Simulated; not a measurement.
# Sr₃Ti₂O₇: pressure against volume

Reference cell: a COD entry whose atoms were relaxed with PBE, the cell held.

Space group I4/mmm (No. 139); a = 3.8990, c = 20.4000 Å.

| site | Wyckoff | site symmetry | x | y | z |
| --- | --- | --- | --- | --- | --- |
| Sr1 | 2b | 4/mmm | 0.0000 | 0.0000 | 0.5000 |
| Sr2 | 4e | 4mm | 0.0000 | 0.0000 | 0.3153 |
| Ti | 4e | 4mm | 0.0000 | 0.0000 | 0.0978 |
| O6 | 2a | 4/mmm | 0.0000 | 0.0000 | 0.0000 |
| O7 | 4e | 4mm | 0.0000 | 0.0000 | 0.1942 |
| O9 | 8g | 2mm. | 0.0000 | 0.5000 | 0.0963 |

One atom of each set is listed; the run and its k-mesh use a cell of 12 atoms with edges of 10.57, 10.57, 10.57 Å.

All values are calculated (DFT, PBE, plane waves and PAW, scalar-relativistic, 420 eV cutoff, Γ-centred 11×11×11 k-points, Fermi–Dirac smearing 0.02 eV), not measured.

The cell is scaled uniformly, and the ions relax again at each size.

```
V/V₀  pressure (GPa)  gap on the k-mesh (eV)
0.94            14.0                    2.08
0.96             9.9                    2.04
0.98               ?                       ?
1.00             3.0                    1.97
1.02             0.2                    1.93
1.04            -2.4                    1.90
1.06            -4.7                    1.86
```

Task: Estimate the row at V/V₀ = 0.98 and the bulk modulus.

Result: pressure (GPa): 6.3; gap on the k-mesh (eV): 2.00. Worked: a parabola in ln(V/V₀) through the other 6 rows gives 6.3 GPa there. It crosses zero pressure at V/V₀ = 1.021, the equilibrium volume of this functional, where the bulk modulus is B = −dP/d ln V = 139 GPa. The shape of the cell is held, so in this non-cubic crystal both values are those of uniform scaling, and B is an upper bound to the hydrostatic one. The gap falls as the cell grows, by 0.018 eV per per cent of volume.

PBE gaps are too small, by a third to a half in many semiconductors; their changes with volume are better.

Time and hardware: 7 timed runs behind this (inputs of 12 atoms) took 67 s to 2.1 min of wall time each (median 97 s), on 4 threads of Arm Neoverse V1. Launch command: `dft run input.yaml --threads 4 --pin off --max-ram 8192MiB --backend cpu --events-out ev --progress --plain --runs-dir out`. The hosts were shared with other jobs. The program was a development build.
